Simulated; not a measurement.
ScGe: the effect of target pressure

The system is ScGe.

```
Ge Sc
1.0
     2.00485   -5.05084    0.00000
     2.00485    5.05084    0.00000
     0.00000    0.00000    3.77495
Ge Sc
2 2
Direct
  0.41049 0.58951 0.75000
  0.58951 0.41049 0.25000
  0.13699 0.86301 0.75000
  0.86301 0.13699 0.25000
```

The cell comes from a database or a generator and needn't be the stable form of this composition.

Alike in all runs:

```yaml
Program: an electronic-structure code
Task: relaxation of cell and atoms
Functional: LDA
Potentials_or_basis: built-in PAW
Cutoff: "420 eV (not typed: the program's choice for these potentials)"
k_mesh: 5 × 5 × 5
Occupations: fermi-dirac, width 0.05 eV
Spin: no spin polarisation
```

Each run relaxes the cell or the atoms first.

```tsv
target pressure	target pressure	relaxed volume (Å³/atom)
0 GPa	-	17.99
2 GPa	2 GPa	17.66
5 GPa	5 GPa	17.23
10 GPa	10 GPa	?
20 GPa	20 GPa	15.62
30 GPa	30 GPa	14.87
```

Task: What does the run with target pressure 10 GPa give?

Result: Relaxed volume 16.60 Å³/atom.

Worked out: In Murnaghan's law V^(-B') rises as a straight line in P. The other rows fit best with B' = 3.9, V0 = 17.99 Å³/atom and B0 = 106 GPa, which gives 16.60 Å³/atom at 10 GPa, against the run's 16.60.

Caveats: the plane-wave basis is chosen anew once the cell has moved, so the energies of steps on either side of that aren't comparable; the PAW data sets come from PBE, with cores solved anew for the run's functional, which leaves a small shift of forces and pressure; the volume moved by over 15 % (some runs).

Run times: 6 timed runs behind this (LDA cell relaxation; inputs of 4 atoms) took 15 to 19 s of wall time each (median 16 s), on 2 threads of Arm Neoverse V1. Launch command: `dft run input.yaml --threads 2 --pin off --max-ram 5632MiB --backend cpu --events-out ev --progress --plain --runs-dir out`. The hosts were shared, so the times are rough. The program was a development build.
